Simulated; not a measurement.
Crystal: BiAu.

```
CELL_PARAMETERS angstrom
2.22316 -2.20095 0.00000
2.22316 2.20095 0.00000
-0.16568 0.00000 5.70356
ATOMIC_POSITIONS crystal
Bi 0.00000 0.00000 0.50000
Au 0.00000 0.00000 0.00000
```

The cell comes from a database or a generator and needn't be the stable form of this composition.

Base run:

- Program: an electronic-structure code
- Functional: PBE
- Potentials or basis: all-electron LAPW, scalar-relativistic
- Cutoff: 255 eV (chosen from the basis error)
- Basis error allowed: 0.001 eV/atom
- k mesh: 9 × 9 × 5
- Occupations: gaussian, width 0.05 eV
- Spin: no spin polarisation

Its results: band gap on the k mesh none (metal or under the smearing width); pressure 0.1 GPa.

Question: The run is repeated on the same cell with these changes: functional from PBE to LDA; occupations from gaussian, width 0.05 eV to methfessel-paxton, width 0.1 eV. What comes out?

Answer: Band gap on the k mesh none (metal or under the smearing width); pressure -5.6 GPa.

Caveats: spin-orbit coupling is left out, which moves the levels of the heavy elements.

Of two timed runs behind this (inputs of 2 atoms), the shorter took 61 s of wall time and the longer 66 s, on one thread of Intel Xeon at 2.7 GHz. Of these: PBE single point, 66 s. The hosts were shared, so the times are rough. The program was a development build.
